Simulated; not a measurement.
# Point defect: Mg on a Ga site in GaP

Method: DFT PBE, scalar-relativistic, plane waves, PAW. Run with 420 eV cutoff, 2×2×2 k-mesh, Gaussian smearing of 0.01 eV, collinear spin in charge 0 alone.

Host crystal, relaxed:

```yaml
crystal:
  lattice:
    - [0.00000, 2.75256, 2.75256]
    - [2.75256, 0.00000, 2.75256]
    - [2.75256, 2.75256, 0.00000]
  atoms:
    - { symbol: Ga, position: [0.00000, 0.00000, 0.00000] }
    - { symbol: P, position: [0.75000, 0.75000, 0.75000] }
```

Supercell of 54 atoms, rows in host cell vectors: 0 3 0; 0 0 3; 3 0 0. Atoms relax at the host's cell from a start displaced at random by 0.06 Å near the defect, so other minima may exist. The cell is small, so energies carry finite-size errors of tenths of an eV. The host's Kohn–Sham gap is 1.58 eV. Atoms are taken from and returned to the elements' standard states. Charged cells are corrected for image charges with the computed static dielectric tensor (mean 12.9) and aligned with the host's potential at far atoms (alignment terms reach 0.04 eV; the program doubts the alignment in some charges, where it is up to 0.04 eV). No band-filling term is added, and the Fermi level counts from the host's valence band top.

Defect: Mg on a Ga site at (0.000, 0.000, 0.000) of the host cell.

(1) What is the formation energy of the neutral defect?

(2) Does the neutral defect carry a moment, and how do its surroundings relax?

(3) Charges 0, -1 were computed. Which is stable where in the gap?

## Answers

(1) 0.71 eV.

(2) It changes the cell's moment by 0.25 μB (a fraction, from partly filled bands). The nearest neighbours before are 4 P at 2.38 Å; after relaxation the atoms near the site are 4 P at 2.47 Å; the largest move is 0.09 Å.

(3) Among the charges computed the stable one is 0 at the valence band top, changing to -1 at 0.13 eV. In charge 0 the cell has partly filled bands: a level of the defect may be part filled, the carrier may sit in the host's bands, or levels may cross between the k points, so transitions that involve it are doubtful. Levels between neighbouring charges: (0/-1) 0.13 eV.

Cost: 3 runs of about 2.1 core-hours in all, on Intel Xeon Processor @ 2.50GHz (Skylake/Cascade Lake) (shared hosts).